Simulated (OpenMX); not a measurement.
## In2Au: single point with PBE

In2Au:

```
Au In
1.0
     0.00000    3.25100    3.25100
     3.25100    0.00000    3.25100
     3.25100    3.25100    0.00000
Au In
1 2
Direct
  0.00389 0.00091 0.00523
  0.74586 0.76692 0.74281
  0.24729 0.24960 0.23844
```

The cell isn't the ideal one: atoms moved at random, drawn with an rms of 0.05 Å.

```json
{
 "Program": "OpenMX 3.8.5",
 "Task": "single point",
 "Functional": "PBE",
 "Potentials or basis": "OpenMX 2013 PBE set, Au7.0-s3p2d2f1, In7.0-s3p2d2, grid cutoff 500 Ry",
 "k mesh": "7 × 7 × 7",
 "Occupations": "fermi-dirac, width 0.05 eV",
 "Spin": "no spin polarisation"
}
```

The pressure is 8.4 GPa and the largest force is 0.664 eV/Å. The band gap on the k mesh is none (metal or under the smearing width) and the mulliken charges are Au -0.19; In +0.09 e.

Forces on the atoms (eV/Å):
```
Au  -0.250 -0.610 -0.081
In  -0.172  0.240 -0.219
In   0.428  0.377  0.281
```

Levels at points of the mesh, in eV from the Fermi level:
```
           k point  band 20  band 21  band 22  band 23  band 24  band 25
(0.00, 0.00, 0.00)     0.28     3.04     3.05     3.12     3.57     3.76
```

Run time: 2.7 min on 1 thread of Arm Neoverse V1 (shared host), peak memory 1.1 GiB.

Caveat: Mulliken charges move with the basis; the basis of atomic orbitals isn't converged, which shifts pressures, moduli and gaps. The run has no spin-orbit coupling, so splittings on Au are missing.
